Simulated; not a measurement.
## Calculated gradients around a point defect for Na3P with arsenic replacing P

Defect: arsenic replacing P, neutral cell, 24 atoms; a supercell of Na3P (space group P6_3/mmc) built from an entry of the Crystallography Open Database (COD), with all atoms left at the host's positions.

Space group P-62m (No. 189); a = 8.6256, c = 8.7970 Å, γ = 120.00°.

```csv
site,Wyckoff,site symmetry,x,y,z
Na1,3f,m2m,0.6667,0.6667,0.0000
Na4,3g,m2m,0.6667,0.6667,0.5000
Na7,2e,3.m,0.0000,0.0000,0.3330
Na8,4h,3..,0.3333,0.6667,0.3330
Na10,6i,..m,0.0000,0.6667,0.8330
As,1a,-62m,0.0000,0.0000,0.0000
P20,2c,-6..,0.3333,0.6667,0.0000
P22,3g,m2m,0.0000,0.6667,0.5000
```

One atom of each set is listed.

Method: Kohn–Sham DFT, PBE, plane waves and PAW, scalar-relativistic, 420 eV cutoff, Γ-centred 3×3×2 k-points, Fermi–Dirac smearing 0.01 eV.

Conventions: |V_zz| ≥ |V_yy| ≥ |V_xx|, η = (V_xx − V_yy)/V_zz, C_Q = eQV_zz/h.

Moments used: Q(75As) = 311.0 mb; Q(23Na) = 104.0 mb. A dash for C_Q marks nuclei without such a moment.

Task: What gradients do the nuclei at and around the defect feel?

Result: The run is not spin-polarised.

```
site  atoms alike  distance (Å)  to the next image (Å)  V_zz (10²¹ V/m²)     η  C_Q (MHz)
  As            1          0.00                   8.63              1.43  0.00       10.7
 Na1            3          2.88                   5.75              2.07  0.01       5.19
 Na7            2          2.93                   5.87             -0.66  0.00      -1.66
Na10            6          3.23                   5.94             -0.66  0.03      -1.67
 P20            2          4.98                   4.98              0.60  0.00          –
 P22            3          5.25                   5.25              0.57  0.01          –
 Na4            3          5.25                   5.25              2.07  0.00       5.19
 Na8            4          5.78                   5.78             -0.67  0.00      -1.67
```

In the pure host the sites of Na and P aren't cubic and carry a gradient already, which isn't given here, so their values aren't the defect's effect alone.

The impurity has 11 Na at 2.88–3.23 Å.

The defect repeats with the cell of 24 atoms, so it feels its images. P20, P22, Na4 and Na8 lie about as near to a second image as to the first, so V_zz and η there (zeros too) aren't those beside a lone defect. With a gap of 0.4 eV on this mesh, small gradients can still move by 0.1 × 10²¹ V/m² or more as the k-mesh gets denser. The neighbours have not yet relaxed around the defect (largest force 0.16 eV/Å), so a real crystal will differ.

Timing: the run behind this (24 atoms in its input) needed 93 s on one thread of Intel Xeon at 2.5 GHz (Skylake/Cascade Lake), with a peak memory of 0.95 GiB. Launch command: `dft run input.yaml --threads 1 --pin off --max-ram 3072MiB --backend cpu --events-out ev --progress --plain --runs-dir out`. The machine was shared, and the program was a development build.
